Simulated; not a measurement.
## NMR crystallography of Sr3V2O8: given against relaxed positions

Start: a structure deposited in the COD, atoms as given.

Space group R-3m:H (No. 166); a = 5.6214, c = 20.0997 Å, γ = 120.00°.

```
site  Wyckoff  site symmetry       x       y       z
 Sr1       3a            -3m  0.0000  0.0000  0.0000
 Sr2       6c             3m  0.0000  0.0000  0.7975
   V       6c             3m  0.0000  0.0000  0.5945
  O6       6c             3m  0.0000  0.0000  0.6749
  O8      18h             .m  0.1608  0.8392  0.5666
```

One atom of each set is listed; the run and its k-mesh use a cell of 13 atoms with edges of 7.44, 7.44, 7.44 Å.

Level of theory: DFT, PBE, plane waves and PAW (field gradients read without the response of the frozen cores, which leaves them typically 4 to 6 % off), scalar-relativistic, 420 eV cutoff, Γ-centred 5×5×5 k-points, Fermi–Dirac smearing 0.02 eV.

The largest force at the start is 4.1 eV/Å. Relaxing the ions at fixed cell moves them by 0.073 Å at most (atom 6, O) and 0.052 Å rms.

| site | moved (Å) | first shell before | first shell after | V_zz before (10²¹ V/m²) | η before |
| --- | --- | --- | --- | --- | --- |
| Sr1 | 0.000 | 6 O at 2.62 Å | 6 O at 2.61 Å | -10.94 | 0.00 |
| Sr2 | 0.012 | 10 O at 2.46–2.88 Å | 10 O at 2.40–2.87 Å | -7.98 | 0.00 |
| V | 0.010 | 4 O at 1.62–1.66 Å | 4 O at 1.70–1.72 Å | -1.38 | 0.00 |
| O6 | 0.073 | 1 V at 1.62 Å | 1 V at 1.70 Å | 0.15 | 0.00 |
| O8 | 0.063 | 1 V at 1.66 Å | 1 V at 1.72 Å | -1.94 | 0.26 |

Q: What are V_zz and η after the relaxation?

A: 

```
site  V_zz after  η after  change of V_zz
 Sr1      -11.59     0.00           -0.65
 Sr2       -9.83     0.00           -1.85
   V       -0.81     0.00           +0.57
  O6        0.78     0.00           +0.63
  O8       -1.89     0.21           +0.05
```

The largest change of V_zz is on Sr2, from -7.98 to -9.83. In per cent, |V_zz| changes by +6 to +23 on Sr, -41 on V, -3 on O (all sites that start above 0.5). On O8 V_xx and V_yy change places (or their axes turn by over 50°), so the two values of η hide a larger change. Forces this large mark an entry whose positions are poorly determined or wrongly transcribed.

Without spin–orbit coupling (the program notes it for Sr) the gradients can shift by some per cent, and by up to a factor of two, as the program warns. The database entry as given showed forces above 3 eV/Å or a pressure above 30 GPa, though relaxing it moves no atom far.

Of two timed runs behind this (inputs of 13 atoms), the shorter took 10 s of wall time and the longer 53 s, on one thread of Intel Xeon 6975P-C (Granite Rapids). Launch command: `dft run input.yaml --threads 1 --pin off --max-ram 3072MiB --backend cpu --events-out ev --progress --plain --runs-dir out`. The hosts were shared, so the times are rough. The program was a development build.
